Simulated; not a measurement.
Input file:

```yaml
crystal:
  lattice:
    - [3.3573856387, 0.0, 0.0]
    - [-1.6786928193, 2.9075812534, 0.0]
    - [0.0, 0.0, 5.2523808736]
  atoms:
    - { symbol: Ta, position: [0.6666666667, 0.3333333333, 0.745289] }
    - { symbol: Ta, position: [0.3333333333, 0.6666666667, 0.254711] }
    - { symbol: P, position: [0.0, 0.0, 0.0] }
basis:
  ecutwfc: 420
kpoints:
  mp_grid: { grid: [15, 15, 8] }
hamiltonian:
  xc: pbe
scf:
  occupations: { method: gaussian, width: 0.1 }
output:
  forces: true
  stress: true
  eigenvalues: true
```

It can be run as
```bash
dft run input.yaml --threads 1 --pin off --backend cpu --events-out ev --progress --plain --runs-dir out  # memory cap (--max-ram) not shown
```

Level of theory: DFT PBE, scalar-relativistic, plane waves, PAW.

Part of what the program printed, abridged (final results; tables in files aren't shown):

```
SCF 1 converged in 6 iterations: F = -20620.966483 eV  dr2 = 2.79e-8
SCF converged after 6 iterations
Free energy (F): -20620.966483 eV
Harris-Foulkes:  -20620.966483 eV  (|F-HF|=1.71e-8)
Internal energy: -20620.959174 eV  (E = F + TS)
E sigma→0 (E₀):  -20620.962829 eV
Entropy (-TS):   -0.007309 eV (-2.436 meV/atom)
Fermi energy:    16.639482 eV
--- Per-component energies (eV) ---
  E_band       = -243.044089
  E_kinetic    = 810.723773
  E_local      = -1377.621406  (includes V_loc(G=0)·N_el)
  E_nonlocal   = 63.972252
  E_hartree    = 483.868274
  E_xc         = -501.704070
  E_vxc        = -473.170088  (∫ρ·V_xc dr)
  E_paw        = -17363.480759  (= ΣΔE_a)
  E_vpaw       = -234.684279  (= ΣTr[D̂ρ^β])
  E_aug_tail   = 0.000293  (compensation charges beyond the density's cutoff)
  E_ewald      = -2736.717531
  E_smearing   = -0.007309  (= −TS)
--- Forces (eV/Å), atoms counted from 1 ---
  atom   1  Ta     0.00000000     0.00000000    -2.54199341
  atom   2  Ta     0.00000000     0.00000000     2.54199341
  atom   3  P      0.00000000     0.00000000     0.00000000
--- Stress (GPa, compression-positive) ---
       13.054381       0.000000       0.000000
        0.000000      13.054381       0.000000
        0.000000       0.000000       1.585492
  P = ⅓ Tr σ = 9.2314 GPa (92.314 kbar)
--- Band table (eV; the first three rows and the last of 192) ---
  k-point 0: bands = ["-51.5032", "-51.4758", "-18.3059", "-17.9761", "-17.9761", "-17.9085", "-17.9085", "-17.8370", "3.1174", "9.6093", "12.7362", "12.7362", "13.5171", "15.7519", "15.9855", "15.9855", "16.1573", "16.1573", "18.2872", "18.2872"]
  k-point 1: bands = ["-51.5022", "-51.4769", "-18.2890", "-17.9736", "-17.9736", "-17.9111", "-17.9111", "-17.8554", "3.1571", "9.4893", "12.7019", "12.7019", "13.6202", "15.6767", "15.9023", "15.9023", "16.2705", "16.2705", "18.4390", "18.4390"]
  k-point 2: bands = ["-51.4992", "-51.4798", "-18.2408", "-17.9663", "-17.9663", "-17.9184", "-17.9184", "-17.9072", "3.2569", "9.2099", "12.6257", "12.6257", "13.8853", "15.4841", "15.6924", "15.6924", "16.6218", "16.6218", "18.7428", "18.7428"]
  k-point 191: bands = ["-51.4759", "-51.4759", "-18.2166", "-18.2166", "-18.1658", "-18.1378", "-17.9282", "-17.9282", "5.1017", "10.2724", "10.2724", "11.9130", "15.1207", "15.1207", "15.2842", "16.8591", "18.0041", "18.0041", "20.4183", "20.4183"]
```

The run converged.

Spin–orbit coupling is left out, which can shift energies with elements as heavy as these.

Timing: the PBE single point behind this (3 atoms in its input) took 7 s of wall time on one thread (processor not recorded). The program was a development build.
